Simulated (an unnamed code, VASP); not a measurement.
## ZrO2: VASP beside the unnamed code

```
CELL_PARAMETERS angstrom
3.56887 0.03102 -0.02655
0.03102 3.58533 -0.01383
-0.03821 -0.01990 5.15170
ATOMIC_POSITIONS crystal
Zr 0.99193 0.99372 0.00074
Zr 0.50333 0.49488 0.49469
O 0.00404 0.50677 0.20329
O 0.00084 0.51290 0.69935
O 0.51115 0.99556 0.30797
O 0.48872 0.99617 0.79396
```

Change from the starting cell: all atoms moved at random (sigma 0.03 Å a component), cell strained at random (sigma 0.01).

Alike in both runs: task single point; functional PBE; k mesh 6 × 6 × 6; occupations gaussian, width 0.05 eV; no spin polarisation.

|  | VASP | unnamed code |
| --- | --- | --- |
| version | VASP 6.6.1 | unnamed code |
| potentials or method | VASP PAW PBE potentials, release 64 (Zr_sv, O) | scalar-relativistic, plane waves, PAW |
| plane-wave cutoff (eV) | 520 | 420 |
| valence electrons in the cell | 48 | 48 |

|  | VASP | unnamed code | unnamed code less VASP |
| --- | --- | --- | --- |
| gap on the k mesh at the Fermi level (eV) | 3.97 | 3.97 | +0.008 |
| least direct gap on the mesh (eV) | 4.05 | 4.06 | +0.007 |
| pressure (GPa) | 10.9 | 10.5 | -0.41 |
| largest component of the traceless stress (GPa) | 2.82 | 2.83 | +0.006 |
| rms of the force components (eV/Å) | 0.475 | 0.471 | -0.0044 |

Atom by atom the forces differ by 0.011 eV/Å (rms over components).

Caveats: forces of over 1 eV/Å show positions far from the minimum, so gaps and moduli don't describe the material at rest. A k mesh can miss the band edges.

How long it took:

- unnamed code: 3.2 s of wall time on 2 threads of an AMD EPYC 9R45 (Zen 5), started by `dft run input.yaml --threads 2 --pin off --max-ram 5120MiB --backend cpu --events-out ev --progress --plain --runs-dir out`.

Each run was timed once on a shared host, so it is rough. A run may also have computed things that aren't shown. The unnamed code was a development build. These times show the scale of the cost.
